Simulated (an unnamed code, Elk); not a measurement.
Code against code: HfOs (Pm-3m)

```xyz
2
Lattice="3.2390 0.0000 0.0000 0.0000 3.2390 0.0000 0.0000 0.0000 3.2390" Properties=species:S:1:pos:R:3 pbc="T T T"
Hf    0.0000    0.0000    0.0000
Os    1.6195    1.6195    1.6195
```

Cell and positions are as listed in the database, not relaxed. Both programs use PBEsol, scalar-relativistic bands, a 8×8×8 mesh for the density and a 16×16×16 mesh for the levels. Elk 11.2.3 with local patches: APW+lo, RKmax 7.5, extra and conduction local orbitals on the fine mesh. The unnamed code: LAPW with a basis error target of 1 meV/atom.

(1) How do the interband spectra along x compare, as means of ε₂ over windows of 3 eV (independent particles; Gaussian lines of σ = 0.15 eV in the unnamed code, Lorentzian lines of half width 0.14 eV in Elk)?

Answers

(1) 

```csv
window (eV),Elk,unnamed code,unnamed code/Elk
3 to 6,16.22,16.52,1.02
6 to 9,7.25,7.27,1.00
9 to 12,2.84,2.77,0.98
12 to 15,2.15,2.10,0.98
15 to 18,2.07,2.11,1.02
18 to 21,1.01,0.97,0.96
21 to 24,0.70,0.70,0.99
24 to 27,0.49,0.48,0.97
```

Lorentzian tails move some weight between windows, most of all next to a gap or a strong peak.

Keep in mind: no spin-orbit coupling on heavy atoms; these sums move with the mesh, by several per cent and more for small sheets; Fermi surface not resolved by the mesh.

Wall-clock times with 2 atoms in the input: PBEsol band structure in the unnamed code, 4.2 min, on one thread of Arm Neoverse V1 or Arm Neoverse V2. The times give a sense of scale. The hosts were shared, and the unnamed code was a development build.
